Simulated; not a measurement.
# NbIr: the crystal squeezed far

One table from this session's results is given with a row withheld; the runs are named, their logs left out.

Method: DFT PBE, with the methods named in each step.

1 further run of the same task is left out (it didn't finish).

## Starting point

Symmetry: P4/mmm, No. 123, tetragonal system. The conventional cell has a = 2.849 Å, b = 2.849 Å, c = 3.865 Å, α = 90.00°, β = 90.00°, γ = 90.00°. Nb (site symmetry 4/mmm) has 8 Ir at 2.79 Å and 4 Nb at 2.85 Å as nearest neighbours. Ir (site symmetry 4/mmm) has 8 Nb at 2.79 Å and 4 Ir at 2.85 Å as nearest neighbours.

Coordinates:

```cif
data_structure
_symmetry_space_group_name_H-M 'P 1'
_symmetry_Int_Tables_number 1
_cell_length_a 2.8489
_cell_length_b 2.8489
_cell_length_c 3.8648
_cell_angle_alpha 90.000
_cell_angle_beta 90.000
_cell_angle_gamma 90.000
_cell_volume 31.37
loop_
_atom_site_label
_atom_site_type_symbol
_atom_site_fract_x
_atom_site_fract_y
_atom_site_fract_z
_atom_site_occupancy
Nb1 Nb 0.50000 0.50000 0.50000 1
Ir1 Ir 0.00000 0.00000 0.00000 1
```

Whether this phase is the stable one at these pressures isn't tested.

Atoms are numbered in the order of the input: Nb1, Ir2.

Set-up of the first run:

Contents of input.yaml:

```yaml
crystal:
  lattice:
    - [2.8489338927, 0.0, 0.0]
    - [0.0, 2.8489338927, 0.0]
    - [0.0, 0.0, 3.8648323394]
  atoms:
    - { symbol: Nb, position: [0.5, 0.5, 0.5] }
    - { symbol: Ir, position: [0.0, 0.0, 0.0] }
kpoints:
  mp_grid: { grid: [13, 13, 9] }
  band_path:
    path:
      - [0.0, 0.0, 0.0]
      - [0.0, 0.5, 0.0]
      - [0.5, 0.5, 0.0]
      - [0.0, 0.0, 0.0]
      - [0.0, 0.0, 0.5]
      - [0.0, 0.5, 0.5]
      - [0.5, 0.5, 0.5]
      - [0.0, 0.0, 0.5]
      - [0.0, 0.5, 0.0]
    npoints: 14
scf:
  occupations: { method: fermi_dirac, width: 0.05 }
hamiltonian:
  xc: pbe
  pseudopotentials: { kind: all_electron, lapw: { basis_error: 0.001 } }
output:
  forces: true
  stress: true
  eigenvalues: true
  populations: true
```

Started as:

```console
$ dft run input.yaml --threads 1 --pin off --max-ram 2048MiB --backend cpu --events-out ev --progress --plain --runs-dir out
```

Among the steps run: The reference volume, LAPW; Volume scaled by 1, norm-conserving; Volume scaled by 0.75, LAPW; Volume scaled by 0.5, LAPW; Volume scaled by 0.4, LAPW; Volume scaled by 0.4, norm-conserving.

One of the session's tables, all rows but one given; the rest of the session is left out.

| method | volume over the first | volume (Å³/atom) | pressure (GPa) |
| --- | --- | --- | --- |
| LAPW | 1 | 15.684 | 6.55 |
| LAPW | 0.75 | ? | ? |
| LAPW | 0.5 | 7.842 | 836.36 |
| LAPW | 0.4 | 6.274 | 1739.81 |
| PAW | 1 | 15.684 | 6.55 |
| PAW | 0.75 | 11.763 | 156.76 |
| PAW | 0.5 | 7.842 | 836.95 |
| PAW | 0.4 | 6.274 | 1741.19 |
| norm-conserving | 1 | 15.684 | 6.66 |
| norm-conserving | 0.4 | 6.274 | 1739.94 |

Estimate the missing values for LAPW, 0.75.

As computed: volume (Å³/atom): 11.763; pressure (GPa): 156.64.

Limits of these values: Warnings in the runs' records: gradients without spin orbit.

Cost: 14 timed runs behind this (inputs of 2 atoms) took 4.9 to 67 s of wall time each (median 8.6 s), on one thread of Intel Xeon Platinum 8488C (Sapphire Rapids). The hosts were shared, so the times are rough. The program was a development build.
